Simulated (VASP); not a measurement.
Runs of VASP 6.6.1 on ZnO. All rows change the cell; the cell of one of them follows. The typed cell holds 2 atoms: a = 3.070 Å, b = 3.094 Å, c = 3.027 Å, α = 63.47°, β = 62.23°, γ = 62.29°. The cell comes from a database or a generator and needn't be the stable form of this composition.

```tsv
task	level	potentials or basis	cell	cutoff (eV)	smearing	gap on the mesh (eV)	pressure (GPa)	relaxed volume (Å³/atom)	largest force (eV/Å)
single point	PBEsol	VASP PAW PBE potentials, release 64 (Zn, O_s)	all atoms moved at random, sigma 0.1 Å a component, cell strained at random, sigma 0.03	400	fermi-dirac 0.1 eV	0.33	-13.5	-	(a)
relaxation of cell and atoms	LDA	VASP PAW LDA potentials, release 64 (Zn, O)	relaxed from: all atoms moved at random, sigma 0.1 Å a component, cell strained at random, sigma 0.03	600	gaussian 0.05 eV	1.08	0.0	9.40	0.01
relaxation of cell and atoms	PBE	VASP PAW PBE potentials, release 64 (Zn, O)	relaxed from: all atoms moved at random, sigma 0.1 Å a component, cell strained at random, sigma 0.03	600	gaussian 0.05 eV	0.70	0.0	(b)	0.01
single point	PBE	VASP PAW PBE potentials, release 64 (Zn, O)	all atoms moved at random, sigma 0.1 Å a component, cell strained at random, sigma 0.03	520	fermi-dirac 0.05 eV	0.41	-6.1	-	0.27
```

Alike in all rows: no spin polarisation; k mesh 10 × 10 × 10.

Problem. Estimate the missing entries.

Solution. (a) 0.22; (b) 10.19.

Caveats: the PAW data sets were made with another functional, which shifts forces and pressure a little (some runs).

A k mesh can miss the band edges.

Wall time of the runs with 2 atoms in the input: PBEsol single point, 30 s; PBE single point, 48 s; LDA cell relaxation, 9.6 min; PBE cell relaxation, 9.9 min. They ran on one MPI rank of Intel Xeon 6975P-C (Granite Rapids). Launch command of the longest: `mpirun -np 1 vasp_std > vasp.out`. The times give a sense of scale, and aren't a controlled comparison. The hosts were shared, so the times are rough.
